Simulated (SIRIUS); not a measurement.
Runs of SIRIUS 7.10.0 on Si. It takes space group I4_1/amd (No. 141, tetragonal). Conventional cell: a = 4.743 Å, b = 4.743 Å, c = 2.659 Å, α = 90.00°, β = 90.00°, γ = 90.00°. Si (site symmetry -4m2) is surrounded by 6 Si at 2.46 to 2.66 Å. This isn't the form of Si at room conditions, which is diamond.

| level | gap on the mesh (eV) | pressure (GPa) | relaxed volume (Å³/atom) |
| --- | --- | --- | --- |
| PBE+D4 | none | 0.0 | 14.81 |
| PBE+D3 | none | 0.0 | (a) |
| PBE | none | 0.1 | 15.35 |
| PBE+D3(BJ) | none | 0.0 | 14.77 |

Alike in all rows: task relaxation of cell and atoms; potentials or basis PseudoDojo 0.4.1 PBE standard (scalar relativistic); no spin polarisation; cell relaxed; k mesh 9 × 9 × 9; cutoff (eV) 490; smearing fermi-dirac 0.05 eV.

**Question.** Fill in the values left out.

**Answer.** (a) 15.11.

Caveats: pairwise dispersion overbinds metals, which lowers pressure and volume (some runs).

A gap of «none» marks a metal or a gap under the smearing width.

Wall-clock times with 2 atoms in the input: PBE+D3 cell relaxation, 45 s; PBE cell relaxation, 45 s; PBE+D3(BJ) cell relaxation, 74 s; PBE+D4 cell relaxation, 79 s. They ran on one thread of Arm Neoverse V1. This isn't a like-for-like benchmark. The hosts were shared with other jobs, which can slow a run.
